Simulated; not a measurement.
Space group C2/m (No. 12). a = 8.456 Å, b = 3.147 Å, c = 7.450 Å, α = 90.00°, β = 119.23°, γ = 90.00°
```tsv
atom	site	symmetry	x	y	z
P	4i	m	0.6386	0.5000	0.0246
P	4i	m	0.1012	0.5000	0.3994
W	4i	m	0.8424	0.0000	0.2938
```

Equation of state of this P₂W structure (not necessarily the ground state), with shape and atoms relaxed at each volume where symmetry leaves them free. It has no gap at any of these volumes. Computed with DFT PBEsol, scalar-relativistic, plane waves, PAW.

Cutoff 420 eV; k points 12×12×6 on the computed 6-atom cell (Γ-centred); Gaussian smearing, width 0.10 eV; no spin polarisation.

```csv
V (Å³/atom),E − E(largest V) (meV/atom),P (GPa)
12.690,88.74,34.45
13.122,10.72,23.68
13.555,-40.42,14.49
13.988,-68.64,6.66
14.420,-77.32,-0.01
14.853,-69.41,-5.65
15.285,-47.43,-10.43
15.862,0.00,-15.65
```

Fit a third-order Birch–Murnaghan equation to E(V).

V0 = 14.42 Å³/atom, B0 = 204 GPa, B0' = 4.4.

Spin-orbit coupling is left out, which matters for the bands of heavy elements.

Wall time of the runs with 6 atoms in the input, where recorded: PBEsol fixed-volume relaxation (4 runs), 2.6 to 3.6 min each; PBEsol cell relaxation, 5.1 min. They ran on one thread of Arm Neoverse V1. This isn't a like-for-like benchmark. The hosts were shared, so the times are rough. The program was a development build.
